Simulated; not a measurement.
## Two runs on ScPd3

The cell is COD entry 1523568, as deposited and not checked against the literature; nothing was relaxed.

First run: DFT, PBE, all-electron PAW with datasets made for the crystal, scalar-relativistic.

Command: `dft run input.yaml --threads 1 --pin off --max-ram 3072MiB --backend cpu --events-out ev --progress --plain --runs-dir out` The run took 25 s on 1 thread of AMD EPYC 9R14 (Zen 4), on a shared host.

```yaml
crystal:
  lattice:
    - [3.969, 0.0, 0.0]
    - [0.0, 3.969, 0.0]
    - [0.0, 0.0, 3.969]
  atoms:
    - { symbol: Sc, position: [0.0, 0.0, 0.0] }
    - { symbol: Pd, position: [0.0, 0.5, 0.5] }
    - { symbol: Pd, position: [0.5, 0.0, 0.5] }
    - { symbol: Pd, position: [0.5, 0.5, 0.0] }
kpoints:
  mp_grid: { grid: [8, 8, 8] }
  band_path:
    path:
      - [0.0, 0.0, 0.0]
      - [0.0, 0.5, 0.0]
      - [0.5, 0.5, 0.0]
      - [0.0, 0.0, 0.0]
      - [0.5, 0.5, 0.5]
      - [0.0, 0.5, 0.0]
      - [0.5, 0.5, 0.5]
      - [0.5, 0.5, 0.0]
    npoints: 8
scf:
  occupations: { method: fermi_dirac, width: 0.05 }
hamiltonian:
  xc: pbe
  pseudopotentials: { kind: all_electron, datasets: crystal }
output:
  forces: true
  stress: true
  eigenvalues: true
  efg: { contact_densities: true }
```

Result: converged; pressure 4.35 GPa; 11 SCF iterations.

Spin polarisation is left out, and whether a magnetic state lies lower isn't shown here.

The input is then changed:

```diff
@@ -23,8 +23,9 @@
     npoints: 8
 scf:
-  occupations: { method: fermi_dirac, width: 0.05 }
+  occupations: { method: methfessel_paxton, width: 0.1 }
 hamiltonian:
   xc: pbe
   pseudopotentials: { kind: all_electron, datasets: crystal }
+  hubbard: { sites: [{ species: Pd, l: d, u_eff: 6.0 }], double_counting: amf }
 output:
   forces: true
@@ -32,3 +33,5 @@
   eigenvalues: true
   efg: { contact_densities: true }
+basis:
+  xc_grid: 4
```

Task: Predict the outcome of the changed run.

Result: It was refused before any iteration. The program says:
```
Error: 2 input errors — fix all and re-run
  2. hamiltonian.pseudopotentials.datasets: crystal with hamiltonian.hubbard without hamiltonian.hubbard.projectors: augmentation-sphere — beside datasets made for the crystal a Hubbard term projects on shells inside the augmentation spheres: set hamiltonian.hubbard.projectors: augmentation-sphere, with a U that was fitted under it, at the same cutoff radius
```
